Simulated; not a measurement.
Runs of the program on LaSe. Symmetry: Fm-3m, No. 225, cubic system. The conventional cell has a = 6.060 Å, b = 6.060 Å, c = 6.060 Å, α = 90.00°, β = 90.00°, γ = 90.00°. La (site symmetry m-3m) has 6 Se at 3.03 Å as nearest neighbours. Around Se (site symmetry m-3m) lie 6 La at 3.03 Å.

```tsv
task	level	potentials or basis	spin	U	fixed moment (μB)	cell	k mesh	cutoff (eV)	smearing	start of the occupations	double counting	hubbard projectors	search for lower states	basis error allowed	other keys	mesh quality	gap on the mesh (eV)	pressure (GPa)
projected density of states	PBEsol+U	all-electron LAPW, scalar-relativistic	collinear, random start	La f U = 4 eV	1.0	cell strained at random at fixed volume	8 × 8 × 8	192	fermi-dirac 0.05 eV	hund	fll	ortho-atomic	off	0.0005 eV/atom	-	not flagged	-	1.4
phonons	B88-PBE	all-electron LAPW, scalar-relativistic	off	-	-	as given	8 × 8 × 8	186	fermi-dirac 0.025 eV	-	-	-	-	0.001 eV/atom	-	not flagged	none	-
density of states	PBEsol+D3(BJ)	all-electron LAPW, inner shells corrected to Dirac's equation	off	-	-	as given	8 × 8 × 8	260	tetrahedron	-	-	-	-	0.001 eV/atom	basis.ecutwfc = 260	not flagged	none	(a)
single point	PBE	all-electron LAPW, scalar-relativistic	off	-	-	as given	3 × 3 × 3	158	fermi-dirac 0.04 eV	-	-	-	-	0.002 eV/atom	-	coarse	none	2.3
band structure	revPBE+D3(BJ)+U	all-electron LAPW, non-relativistic	off	La f U = 4 eV	-	as given	8 × 8 × 8	156	tetrahedron	auto	fll	ortho-atomic	-	0.002 eV/atom	-	not flagged	-	-0.2
band structure	revPBE+U	all-electron LAPW, scalar-relativistic	off	La f U = 8 eV	-	cell strained at random at fixed volume	8 × 8 × 8	163	fermi-dirac 0.1 eV	auto	fll	ortho-atomic	-	0.002 eV/atom	-	not flagged	-	5.0
```

Fill in the values left out.

(a) -4.2.

Caveats: some runs use coarse meshes; U is the effective U less J, on atomic orbitals that reach past the spheres (some runs); pairwise dispersion overbinds metals, which lowers pressure and volume (some runs); with tetrahedron occupations forces and stress needn't match the slope of the energy (some runs); spin-orbit coupling is left out, which moves the levels of the heavy elements (some runs); U without spin polarisation on a metal has little footing (some runs); the total moment is fixed, so each spin has its own Fermi level (some runs); a metal's response needs a denser mesh (some runs).

A k mesh can miss the band edges, and the runs leave out spin-orbit coupling on La, Se.

A gap of «none» marks a metal or a gap under the smearing width.

Run times: 6 timed runs behind this took 1.6 s to 1.8 min of wall time each (median 16 s), on 2 threads of Arm Neoverse V1 or Intel Xeon 6975P-C (Granite Rapids). For example: PBE single point (2 atoms), 1.6 s; revPBE+D3(BJ)+U band structure (2 atoms), 6.7 s; revPBE+U band structure (2 atoms), 26 s; B88-PBE phonon run, 62 s. Launch command of the longest: `dft run input.yaml --threads 2 --pin off --max-ram 6144MiB --backend cpu --events-out ev --progress --plain --runs-dir out`. Each time covers all that its run computed. The hosts were shared with other jobs. The program was a development build.
